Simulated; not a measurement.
SrIF (P4/nmm) from a database of computed structures, relaxed with r2SCAN+rVV10. The symmetry is P4/nmm (No. 129, tetragonal); a = 4.247 Å, c = 8.768 Å in the conventional setting, 26.36 Å³ an atom. Sr is surrounded by 4 F at 2.50 Å and 4 I at 3.40 Å; I is surrounded by 4 Sr at 3.40 Å; F is surrounded by 4 Sr at 2.50 Å.

```cif
data_structure
_symmetry_space_group_name_H-M 'P4/nmm:1'
_symmetry_Int_Tables_number 129
_cell_length_a 4.2469
_cell_length_b 4.2469
_cell_length_c 8.7676
_cell_angle_alpha 90.000
_cell_angle_beta 90.000
_cell_angle_gamma 90.000
_cell_volume 158.14
loop_
_atom_site_label
_atom_site_type_symbol
_atom_site_symmetry_multiplicity
_atom_site_Wyckoff_symbol
_atom_site_fract_x
_atom_site_fract_y
_atom_site_fract_z
_atom_site_occupancy
Sr1 Sr 2 c 0.50000 0.00000 0.15065 1
I1 I 2 c 0.50000 0.00000 0.66783 1
F1 F 2 a 0.50000 0.50000 0.00000 1
```

The questions ask for values computed with an electronic-structure code on this geometry. Calculated for a static, non-magnetic cell.

Given (6×6×4 mesh): LDA gives a direct gap of 4.10 eV at Γ.

Problem. How does the gap change from LDA to PBE (6×6×4)?

Solution. The PBE gap is direct at Γ: 4.46 eV. The gap differs by +0.36 eV from LDA's.

Problem. Estimate the gap with HSE06 on 4×4×2.

Solution. The HSE06 gap is direct at Γ: 5.53 eV. The gap differs by +1.42 eV from LDA's.

Problem. How does the gap change from LDA to Hartree-Fock (4×4×2)?

Solution. The Hartree-Fock gap is direct at Γ: 11.64 eV. The gap differs by +7.54 eV from LDA's.

Problem. Order these levels by the gap that they give, smallest first.
A. HSE06
B. LDA
C. Hartree-Fock
D. DDH-PBE0
E. PBE0
F. r2SCAN
G. PBE

Solution. B (4.10 eV), G (4.46 eV), F (5.01 eV), A (5.53 eV), E (6.23 eV), D (6.43 eV), C (11.64 eV).

Problem. What are ε∞ and the Born charges with PBE?

Solution. The clamped-ion dielectric constant comes out as 3.71 along x and y, 3.37 along z. Born charges, averaged over directions: Sr +2.61, I -1.12, F -1.50 e.

No spin-orbit coupling is included; it can move band edges with weight on the heavy atoms by tenths of an eV.

The meshes of the hybrids are coarse, so their gaps aren't converged to the digits shown.

Time and hardware: 10 timed runs behind this (inputs of 6 atoms) took 4 to 82 s of wall time each (median 50 s), on 4 threads of Arm Neoverse V1. Of these: LDA single point, 4 s; PBE band structure, 6.9 s; r2SCAN single point, 7.4 s; r2SCAN+rVV10 relaxation, 42 s; HSE06 single point, 57 s; PBE0 single point, 57 s. Launch command: `dft run input.yaml --threads 4 --pin off --max-ram 5529MiB --backend cpu --events-out ev --progress --plain --runs-dir out`. The times give a sense of scale, and aren't a controlled comparison. The hosts were shared with other jobs. The program was a development build.
